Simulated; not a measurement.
# FePt3 (Isoferroplatinum) (Pm-3m): notebook

One crystal, FePt3 (Isoferroplatinum), is run at these levels: revPBE, BLYP; tasks: band structure.

Everything below comes from runs of the program. Logs are shortened: lines on timing, memory, paths and dates and some standing lists are left out, and cuts for length are marked.

**1. The structure**

It takes space group Pm-3m (No. 221, cubic). Conventional cell: a = 3.864 Å, b = 3.864 Å, c = 3.864 Å, α = 90.00°, β = 90.00°, γ = 90.00°. Pt (site symmetry 4/mmm) is surrounded by 8 Pt at 2.73 Å and 4 Fe at 2.73 Å. Around Fe (site symmetry m-3m) lie 12 Pt at 2.73 Å.

**2. Band structure, revPBE, collinear spin, ferromagnetic start**

File input.yaml:

```yaml
crystal:
  lattice:
    - [3.864, 0.0, 0.0]
    - [0.0, 3.864, 0.0]
    - [0.0, 0.0, 3.864]
  atoms:
    - { symbol: Pt, position: [0.5, 0.5, 0.0] }
    - { symbol: Pt, position: [0.5, 0.0, 0.5] }
    - { symbol: Pt, position: [0.0, 0.5, 0.5] }
    - { symbol: Fe, position: [0.0, 0.0, 0.0], spin: 3.0 }
hamiltonian:
  xc: revpbe
  pseudopotentials: { kind: paw }
magnetization:
  spin_polarized: true
kpoints:
  mp_grid: { grid: [7, 7, 7] }
  band_path:
    path:
      - [[0.0, 0.0, 0.0], [0.0, 0.5, 0.0], [0.5, 0.5, 0.0], [0.0, 0.0, 0.0], [0.5, 0.5, 0.5], [0.0, 0.5, 0.0]]
      - [[0.5, 0.5, 0.0], [0.5, 0.5, 0.5]]
    npoints: 14
scf:
  occupations: { method: fermi_dirac, width: 0.05 }
  n_extra_bands: 10
output:
  forces: true
  stress: true
  eigenvalues: true
  fatbands: true
```

Potentials or basis: built-in PAW.

The run is started by

```
$ dft run input.yaml --threads 2 --pin off --max-ram 5632MiB --backend cpu --events-out ev --progress --plain --runs-dir out
```

The log of the run:

```text
Warning: RAYON_NUM_THREADS=2 ignored (pool sized by the plan → 2); use --threads N
scf.n_extra_bands = 10 over 35 filled bands (N_el = 70.0): the run solves 45 bands
Engine: dft, x86_64-unknown-linux-gnu
Pseudopotentials: kind: paw
Pseudopotential: Pt, paw, valence charge 18, recommended cutoff 420 eV (normal), Pt.paw
Pseudopotential: Fe, paw, valence charge 16, recommended cutoff 420 eV (normal), Fe.paw
Functional definition: revPBE
  parameter kappa = 1.245
  parameter beta = 0.06672455060314922
  exchange = pbe_x(kappa = kappa, mu = beta*pi^2/3)
  correlation = pbe_c(beta = beta)
Crystal: 4 atoms, lattice volume = 57.691 Å³
Basis set: ecut = 420 eV, 1141 PW (Γ), exchange–correlation on 54×54×54 points (8 copies of the dense FFT grid, shifted against one another)
Bands: 45, of which v1, the nominal top of the filled ones, is band 35 counted from 1 (34 counted from 0)
Symmetry: 48 space group operations
Space group: Pm-3m (ITA 221), of the structure as read, at distance tolerance 3.9e-5 Å
Magnetic group: BNS 221.92 (UNI 1594), of the structure as read, at distance tolerance 3.9e-5 Å
k-points: 20 of 343
Non-local potential: Pt, projectors of the file, l = 0: 3, l = 1: 2, l = 2: 2, l = 3: 1
Non-local potential: Fe, projectors of the file, l = 0: 3, l = 1: 2, l = 2: 3, l = 3: 1
PAW form: soft (Blöchl's): semilocal exchange-correlation on the pseudo side does not see the compensation charge
PAW frozen core: Pt, regenerated for the run's functional, and the local potential with it (the file was generated under x = pbe(κ = 0.804, μ = 0.2195149727645171), c = pbe(β = 0.06672455060314922))
PAW frozen core: Fe, regenerated for the run's functional, and the local potential with it (the file was generated under x = pbe(κ = 0.804, μ = 0.2195149727645171), c = pbe(β = 0.06672455060314922))
PAW one-centre angular grid: Pt, 590 points (default); XC on 64 Gauss nodes
PAW one-centre angular grid: Fe, 590 points (default); XC on 64 Gauss nodes
Initial density: superposition of atomic densities (chi_scale 0.1, normalization cell)
Starting moments: Σ|m| = 3 μB on 1 of 4 sites
Initial wavefunctions: pseudopotential atomic-orbital guess
Functional: x = revpbe(κ = 1.245, μ = 0.2195149727645171), c = pbe(β = 0.06672455060314922)
SCF iter   1: F=—  HF=-42083.713344 eV  |F-HF|=—  |Δ(HF+E_count)|=         —  Δρ=6.13e-2 (↑4.74e-2 ↓6.13e-2)  dr2=6.99e0  dr2_m=2.54e-1  M=3.629 μB ∫|m|=3.688 μB  β_m=0.30  ethr=3.10e-3  ⟨swp⟩=5.8  Hψ=5984  notcnv=0  defer=4
Mixer restart at iter 1: flushing history
preconditioner: auto → Kerker (q_TF=auto, 2.818 Å⁻¹)  [metal: Δε(μ)=0.017 eV  Ē_g=9.219 eV  σ=0.050 eV  W_gap=0.08  n_scr=26 (ndim 8)  ℏωp=30.1 eV  f_vac=0.000  D(μ)=7.12/eV (n_scr^D=92)]
spin=Collinear: Kerker preconditioning applied to the charge; magnetization (m = ρ↑ − ρ↓) channel mixes plain (no charge-response kernel on spin).
SCF iter   2: F=—  HF=-42083.354501 eV  |F-HF|=—  |Δ(HF+E_count)|=   3.59e-1  Δρ=4.37e-2 (↑2.89e-2 ↓4.37e-2)  dr2=2.55e0  dr2_m=2.19e-1  M=3.791 μB ∫|m|=3.869 μB  β_m=0.54  ethr=3.10e-3  ⟨swp⟩=2.0  Hψ=2426  notcnv=0  defer=81
SCF iter   3: F=—  HF=-42083.067325 eV  |F-HF|=—  |Δ(HF+E_count)|=   2.87e-1  Δρ=1.35e-2 (↑1.35e-2 ↓8.98e-3)  dr2=1.04e-1  dr2_m=4.03e-2  M=4.002 μB ∫|m|=4.155 μB  β_m=0.60  ethr=3.10e-3  ⟨swp⟩=2.1  Hψ=2839  notcnv=0  defer=80
SCF iter   4: F=—  HF=-42083.081785 eV  |F-HF|=—  |Δ(HF+E_count)|=         —  Δρ=1.04e-2 (↑6.83e-3 ↓1.04e-2)  dr2=3.51e-2  dr2_m=2.65e-2  M=4.279 μB ∫|m|=4.447 μB  β_m=0.60  ethr=1.49e-4  ⟨swp⟩=2.3  Hψ=3532  notcnv=0  defer=85
Mixer restart at iter 4: flushing history
SCF iter   5: F=—  HF=-42083.090539 eV  |F-HF|=—  |Δ(HF+E_count)|=   8.75e-3  Δρ=5.11e-3 (↑5.11e-3 ↓3.42e-3)  dr2=4.93e-3  dr2_m=7.62e-3  M=4.292 μB ∫|m|=4.474 μB  β_m=0.68  ethr=5.02e-5  ⟨swp⟩=2.1  Hψ=3378  notcnv=0  defer=85
SCF iter   6: F=—  HF=-42083.089605 eV  |F-HF|=—  |Δ(HF+E_count)|=   9.34e-4  Δρ=4.44e-3 (↑2.20e-3 ↓4.44e-3)  dr2=9.63e-3  dr2_m=3.86e-3  M=4.352 μB ∫|m|=4.540 μB  β_m=0.82  ethr=7.04e-6  ⟨swp⟩=2.0  Hψ=3520  notcnv=0  defer=85
SCF iter   7: F=—  HF=-42083.091052 eV  |F-HF|=—  |Δ(HF+E_count)|=   1.45e-3  Δρ=4.49e-4 (↑4.26e-4 ↓4.49e-4)  dr2=6.99e-4  dr2_m=9.47e-6  M=4.377 μB ∫|m|=4.575 μB  β_m=0.91  ethr=7.04e-6  ⟨swp⟩=2.0  Hψ=3431  notcnv=0  defer=85
SCF iter   8: F=—  HF=-42083.090999 eV  |F-HF|=—  |Δ(HF+E_count)|=   5.25e-5  Δρ=6.33e-4 (↑1.06e-4 ↓6.33e-4)  dr2=2.14e-4  dr2_m=4.77e-5  M=4.361 μB ∫|m|=4.559 μB  β_m=0.95  ethr=9.98e-7  ⟨swp⟩=1.8  Hψ=2172  notcnv=0  defer=85
SCF iter   9: F=—  HF=-42083.091065 eV  |F-HF|=—  |Δ(HF+E_count)|=   6.54e-5  Δρ=2.21e-4 (↑5.67e-5 ↓2.21e-4)  dr2=3.10e-5  dr2_m=5.07e-6  M=4.361 μB ∫|m|=4.559 μB  β_m=0.98  ethr=3.06e-7  ⟨swp⟩=1.8  Hψ=2041  notcnv=0  defer=85
SCF iter  10: F=—  HF=-42083.091069 eV  |F-HF|=—  |Δ(HF+E_count)|=   4.02e-6  Δρ=2.86e-5 (↑1.22e-5 ↓2.86e-5)  dr2=1.20e-6  dr2_m=4.48e-8  M=4.361 μB ∫|m|=4.560 μB  β_m=0.99  ethr=4.42e-8  ⟨swp⟩=2.1  Hψ=2867  notcnv=0  defer=85
SCF iter  11: F=—  HF=-42083.091069 eV  |F-HF|=—  |Δ(HF+E_count)|=   4.71e-9  Δρ=9.86e-6 (↑6.17e-6 ↓9.86e-6)  dr2=1.55e-7  dr2_m=3.50e-9  M=4.361 μB ∫|m|=4.560 μB  β_m=0.99  ethr=1.71e-9  ⟨swp⟩=1.1  Hψ=1805  notcnv=0  defer=85
SCF iter  12: F=—  HF=-42083.091069 eV  |F-HF|=—  |Δ(HF+E_count)|=   4.86e-9  Δρ=4.33e-6 (↑1.50e-6 ↓4.33e-6)  dr2=1.52e-8  dr2_m=2.54e-9  M=4.361 μB ∫|m|=4.560 μB  β_m=1.00  ethr=2.22e-10  ⟨swp⟩=1.9  Hψ=1957  notcnv=0  defer=85
SCF iter  13: F=-42083.091069 eV  HF=-42083.091069 eV  |F-HF|=1.65e-9  |Δ(HF+E_count)|=   1.59e-9  Δρ=1.38e-6 (↑3.73e-7 ↓1.38e-6)  dr2=1.81e-9  dr2_m=1.66e-10  M=4.361 μB ∫|m|=4.560 μB  ethr=2.17e-11  ⟨swp⟩=7.4  Hψ=5973  notcnv=0
SCF 1 converged in 13 iterations: F = -42083.091069 eV  dr2 = 1.81e-9
NSCF: frozen V_eff on 86 k-points
SCF converged after 13 iterations
Magnetization: 4.3610 μB (37.1805 up, 32.8195 down)
Absolute magnetization: 4.5603 μB (∫|ρ↑−ρ↓|, with the PAW one-centre terms)
Spin contamination: 0.1123 ħ² per cell (⟨S²⟩ above its minimum at these occupations)
Per-site moments (μB) at R_I (Å): [(0.3843856216523538, 1.127057498533238), (0.38438562165235357, 1.127057498533238), (0.3843856216523536, 1.127057498533238), (3.2759966962867253, 1.127057498533238)]
Free energy (F): -42083.091069 eV
Harris-Foulkes:  -42083.091069 eV  (|F-HF|=1.65e-9)
Internal energy: -42083.046442 eV  (E = F + TS)
E sigma→0 (E₀):  -42083.068755 eV
Entropy (-TS):   -0.044626 eV (-11.157 meV/atom)
Fermi energy:    22.398620 eV
--- Per-component energies (eV) ---
  E_band       = -617.957042
  E_kinetic    = 2260.751394
  E_local      = -6565.089957  (includes V_loc(G=0)·N_el)
  E_nonlocal   = 820.702184
  E_hartree    = 2546.326067
  E_xc         = -904.481749
  E_vxc        = -1060.961757  (∫ρ·V_xc dr)
  E_paw        = -29763.348087  (= ΣΔE_a)
  E_vpaw       = -1166.010856  (= ΣTr[D̂ρ^β])
  E_aug_tail   = 0.001472  (compensation charges beyond the density's cutoff)
  E_ewald      = -10477.792411
  E_core_change = -0.115354  (= ΣΔE_core)
  E_smearing   = -0.044626  (= −TS)
  E_closure    = 0.000000  (closes the sum)
  Σ components = -42083.091069   (vs F -42083.091069, Δ=0.00e0)
--- Forces (eV/Å), atoms counted from 1 ---
  atom   1  Pt     0.00000000    -0.00000000    -0.00000000
  atom   2  Pt     0.00000000    -0.00000000    -0.00000000
  atom   3  Pt     0.00000000     0.00000000    -0.00000000
  atom   4  Fe    -0.00000000     0.00000000    -0.00000000
  max |Σ_I F_I| component: 2.74e-28 eV/Å
--- Stress (GPa, compression-positive) ---
       12.773829       0.000000       0.000000
       -0.000000      12.773829       0.000000
        0.000000       0.000000      12.773829
  P = ⅓ Tr σ = 12.7738 GPa (127.738 kbar)
--- Band table (eV; the first three rows and the last of 40) ---
  k-point 0 ↑: bands = ["-76.3629", "-76.3215", "-76.3215", "-67.4030", "-33.3884", "-33.3884", "-33.3884", "-30.8138", "-30.8138", "-30.8138", "-30.5679", "-30.5679", "-30.5679", "-30.4427", "-30.4427", "-30.4427", "12.1810", "14.9162", "15.5389", "15.5389", "15.7633", "15.7633", "15.7633", "18.4467", "18.4467", "18.4467", "19.8689", "19.8689", "21.3107", "21.3107", "21.3107", "21.4865", "21.4865", "22.3022", "22.7954", "22.7954", "22.7954", "23.9118", "23.9118", "23.9118", "30.7877", "30.7877", "32.0448", "33.1839", "33.1839"]
  k-point 1 ↑: bands = ["-76.3611", "-76.3233", "-76.3215", "-67.4030", "-33.3880", "-33.3880", "-33.3879", "-30.8039", "-30.8039", "-30.7969", "-30.5708", "-30.5708", "-30.5686", "-30.4625", "-30.4503", "-30.4503", "12.4511", "15.0913", "15.6220", "15.7435", "15.8628", "15.9226", "15.9226", "18.3038", "18.5584", "18.5584", "19.7401", "19.9046", "20.7241", "20.7241", "21.2001", "21.2972", "21.4264", "21.9643", "21.9643", "22.0623", "22.7630", "22.7961", "25.2002", "25.2002", "30.6676", "30.7083", "32.9465", "33.2642", "33.2642"]
  k-point 2 ↑: bands = ["-76.3562", "-76.3282", "-76.3214", "-67.4031", "-33.3873", "-33.3873", "-33.3870", "-30.7791", "-30.7791", "-30.7489", "-30.5800", "-30.5800", "-30.5703", "-30.5174", "-30.4678", "-30.4678", "13.2150", "15.5066", "15.8153", "16.1401", "16.2873", "16.3927", "16.3927", "17.9283", "18.8888", "18.8888", "19.4080", "19.4812", "19.4812", "19.9959", "20.4133", "20.8392", "21.0778", "21.0778", "21.1200", "21.2703", "21.5797", "22.7976", "27.0969", "27.0969", "29.9793", "30.3840", "32.5084", "32.5084", "33.0696"]
  k-point 19 ↓: bands = ["-76.1026", "-76.1006", "-76.1006", "-63.6572", "-30.6603", "-30.4828", "-30.4828", "-30.4818", "-30.2059", "-30.2059", "-30.1567", "-30.1567", "-30.1559", "-29.6881", "-29.6853", "-29.6853", "15.3849", "15.5258", "15.6021", "15.6021", "18.3803", "18.3803", "18.5901", "18.9881", "19.3639", "19.3639", "20.0188", "20.0188", "20.9020", "20.9520", "20.9520", "21.4412", "22.6586", "22.9309", "22.9309", "23.2390", "23.2390", "23.7732", "23.7829", "23.7829", "28.2139", "28.2139", "28.8934", "30.3321", "37.3480"]
```

Wall time 12 s (2 threads of Intel Xeon Platinum 8488C (Sapphire Rapids), shared host); peak memory 0.52 GiB.

Results:

```yaml
Free_energy: -42083.0911 eV
Pressure: 12.8 GPa
Band_gap_on_the_k_mesh: none (metal or under the smearing width)
Net_moment: 4.36 μB per cell
Absolute_moment: 4.56 μB per cell
Site_moments: Pt +0.38; Fe +3.28 μB
```

Levels at the corners of the path, in eV from the Fermi level:
Spin up:
```csv
point,band 35,band 36,band 37,band 38,band 39,band 40
Γ,0.40,0.40,0.40,1.51,1.51,1.51
X,-2.17,-1.15,-1.02,0.40,7.10,7.39
M,-1.99,-1.82,-0.13,0.92,1.83,1.83
Γ,0.40,0.40,0.40,1.51,1.51,1.51
R,-0.87,-0.87,-0.54,-0.08,-0.08,-0.08
X,-2.17,-1.15,-1.02,0.40,7.10,7.39
M,-1.99,-1.82,-0.13,0.92,1.83,1.83
R,-0.87,-0.87,-0.54,-0.08,-0.08,-0.08
```
Spin down:
```tsv
point	band 30	band 31	band 32	band 33	band 34	band 35	band 36	band 37
Γ	0.74	0.74	0.74	1.01	1.01	1.18	1.18	1.18
X	-2.08	-1.93	-0.75	-0.37	-0.37	0.13	0.57	0.74
M	-2.58	-1.87	-1.69	-1.55	-0.11	-0.11	0.11	1.93
Γ	0.74	0.74	0.74	1.01	1.01	1.18	1.18	1.18
R	-0.78	-0.78	-0.57	0.25	0.25	0.25	0.81	0.81
X	-2.08	-1.93	-0.75	-0.37	-0.37	0.13	0.57	0.74
M	-2.58	-1.87	-1.69	-1.55	-0.11	-0.11	0.11	1.93
R	-0.78	-0.78	-0.57	0.25	0.25	0.25	0.81	0.81
```

Caveat: spin-orbit coupling is left out, which moves the levels of the heavy elements; the PAW data sets come from PBE, with cores solved anew for the run's functional, which leaves a small shift of forces and pressure.

**3. Band structure, BLYP, collinear spin, ferromagnetic start**

Edit input.yaml of step 2 so:

```diff
@@ -11,3 +11,3 @@
 hamiltonian:
-  xc: revpbe
+  xc: blyp
   pseudopotentials: { kind: paw }
@@ -30 +30,5 @@
   fatbands: true
+  write_density: true
+  write_potential: true
+  elf: true
+  volumetric_format: npy
```

Potentials or basis: built-in PAW.

The run is started by

```
$ dft run input.yaml --threads 2 --pin off --max-ram 5632MiB --backend cpu --events-out ev --progress --plain --runs-dir out
```

Wall time 11 s (2 threads of Intel Xeon Platinum 8488C (Sapphire Rapids), shared host); peak memory 0.52 GiB.

Results (log left out):

```
Free energy            : -42135.7717 eV
Pressure               : 22.1 GPa
Band gap on the k mesh : none (metal or under the smearing width)
Net moment             : 4.04 μB per cell
Absolute moment        : 4.23 μB per cell
Site moments           : Pt +0.33; Fe +3.13 μB
```

Levels at the corners of the path, in eV from the Fermi level:
Spin up:
| point | band 33 | band 34 | band 35 | band 36 | band 37 | band 38 | band 39 | band 40 | band 41 | band 42 |
| --- | --- | --- | --- | --- | --- | --- | --- | --- | --- | --- |
| Γ | -0.88 | -0.08 | 0.42 | 0.42 | 0.42 | 1.75 | 1.75 | 1.75 | 8.39 | 8.39 |
| X | -2.34 | -2.15 | -1.99 | -1.02 | -0.99 | 0.42 | 7.15 | 7.57 | 7.57 | 7.64 |
| M | -2.39 | -2.39 | -1.97 | -1.81 | 0.02 | 1.09 | 1.88 | 1.88 | 10.25 | 10.88 |
| Γ | -0.88 | -0.08 | 0.42 | 0.42 | 0.42 | 1.75 | 1.75 | 1.75 | 8.39 | 8.39 |
| R | -1.01 | -0.56 | -0.56 | -0.56 | -0.27 | -0.06 | -0.06 | -0.06 | 5.22 | 5.22 |
| X | -2.34 | -2.15 | -1.99 | -1.02 | -0.99 | 0.42 | 7.15 | 7.57 | 7.57 | 7.64 |
| M | -2.39 | -2.39 | -1.97 | -1.81 | 0.02 | 1.09 | 1.88 | 1.88 | 10.25 | 10.88 |
| R | -1.01 | -0.56 | -0.56 | -0.56 | -0.27 | -0.06 | -0.06 | -0.06 | 5.22 | 5.22 |
Spin down:
```tsv
point	band 31	band 32	band 33	band 34	band 35	band 36
Γ	0.68	0.68	0.94	0.94	1.14	1.14
X	-1.97	-0.80	-0.40	-0.40	0.08	0.51
M	-1.80	-1.74	-1.59	-0.15	-0.15	0.05
Γ	0.68	0.68	0.94	0.94	1.14	1.14
R	-0.47	-0.28	0.19	0.19	0.19	0.76
X	-1.97	-0.80	-0.40	-0.40	0.08	0.51
M	-1.80	-1.74	-1.59	-0.15	-0.15	0.05
R	-0.47	-0.28	0.19	0.19	0.19	0.76
```

Caveat: so large a pressure means that the cell lies far from this level's equilibrium, or that cutoff or potentials fall short; spin-orbit coupling is left out, which moves the levels of the heavy elements; the PAW data sets come from PBE, with cores solved anew for the run's functional, which leaves a small shift of forces and pressure.
